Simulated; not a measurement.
# ZrN: an elastic constant from a strain scan

Computed with DFT PBE, scalar-relativistic, plane waves, PAW. Cutoff 420 eV, Γ-centred 22×22×22 k-points, Gaussian smearing of 0.15 eV. No spin polarisation. Energies are free energies at this smearing, counted from the undisturbed cell; pressure is positive in compression.

Zero of the scan (relaxed at this level):

```
CELL_PARAMETERS angstrom
0.00000 2.29733 2.29733
2.29733 0.00000 2.29733
2.29733 2.29733 0.00000
ATOMIC_POSITIONS crystal
Zr 0.00000 0.00000 0.00000
N 0.50000 0.50000 0.50000
```

The cell is strained by ε times the Voigt pattern (0, 0, 0, 0, 0, 1) (xx, yy, zz, yz, xz, xy; engineering shear) with fractional coordinates fixed. The cell holds 2 atoms in V0 = 24.25 Å³. The stress column is τ = (1/V0) dE/dε, got from the stress tensor σ (compression positive) at each point as −det(1 + εP) σ : P(1 + εP)⁻¹, with P the pattern as a tensor.

```
      ε  ΔE (meV/atom)  τ (GPa)
-0.0525         12.601   -6.335
-0.0450          9.266   -5.429
-0.0375          6.437   -4.528
-0.0300          4.125   -3.628
-0.0225          2.321   -2.724
-0.0150          1.032   -1.817
-0.0075          0.258   -0.909
 0.0000          0.000    0.000
 0.0075          0.258    0.909
 0.0150          1.032    1.817
 0.0225          2.321    2.724
 0.0300          4.125    3.628
 0.0375          6.437    4.528
 0.0450          9.266    5.429
 0.0525         12.601    6.335
 0.0600              ?        ?
```

Task: Which combination of elastic constants does this scan measure, and how large is it?

Result: For small ε, τ = τ0 + Kε with K = pᵀCp, which for this pattern is C44 in the cubic axes. The parabola through τ at ε = -0.0075, 0 and 0.0075 has slope K = 121 GPa at zero. The energies per cell, E = NΔE, of the same two points give K = 2[E(ε₊)/ε₊ − E(ε₋)/ε₋]/[(ε₊ − ε₋)V0] = 121 GPa, in agreement.

Task: Predict the withheld row at ε = 0.0600 from the harmonic law, and compare.

Result: ΔE = V0(τ0 ε + Kε²/2)/N = 16.505 meV/atom and τ = 7.27 GPa. The calculation gives 16.459 meV/atom and 7.26 GPa, a miss of 0.3 % of the harmonic energy, so the harmonic law still holds here.

In a metal these slopes depend on the k mesh and the smearing.

Time and hardware: 9 of the runs behind this (PBE single point; inputs of 2 atoms) took 3.7 to 25 s of wall time each (median 19 s), on 1 to 2 threads of AMD EPYC 7R13 (Zen 3) or Intel Xeon at 2.7 GHz. Launch command of the longest: `dft run input.yaml --threads 1 --pin off --max-ram 2560MiB --backend cpu --events-out ev --progress --plain --runs-dir out`. The hosts were shared, and the program was a development build.
